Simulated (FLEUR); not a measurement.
Co: equation of state with LDA

Crystal: Co.

```
Co
1.0
     2.47056    0.00000    0.00000
    -1.23528    2.13957    0.00000
     0.00000    0.00000    8.08823
Co
4
Direct
  0.66667 0.33333 0.75000
  0.00000 0.00000 0.50000
  0.33333 0.66667 0.25000
  0.00000 0.00000 0.00000
```

* Program: FLEUR MaX-R8.1 (later development tree)
* Task: equation of state
* Functional: LDA
* Potentials or basis: all-electron
* Basis: FLAPW
* Kmax: 4.67 1/bohr
* k mesh: 12 × 12 × 4
* Occupations: fermi-dirac, width 0.05 eV
* Spin: collinear spin, program default start
* Gmax: 14.5 1/bohr
* Muffin-tin radii: Co 2.1 bohr
* lmax: Co 9
* lnonsphr: Co 9
* Local orbitals a species: Co 5

```
Equilibrium volume                        : 10.00 Å³/atom (rough: see the caveat)
Bulk modulus at fixed shape and positions : 264 GPa (rough)
```

Energy against volume, from the lowest point:
| volume (Å³/atom) | energy (meV/atom) |
| --- | --- |
| 10.047 | 0.00 |
| 10.261 | 5.09 |
| 10.688 | 34.04 |
| 11.116 | 82.97 |
| 11.330 | 113.60 |

Caveat: the minimum lies near or beyond the end of the volumes run; the cell was scaled at fixed shape and fractional positions, which overstates the stiffness of a crystal with free parameters, most of all of layers and chains.
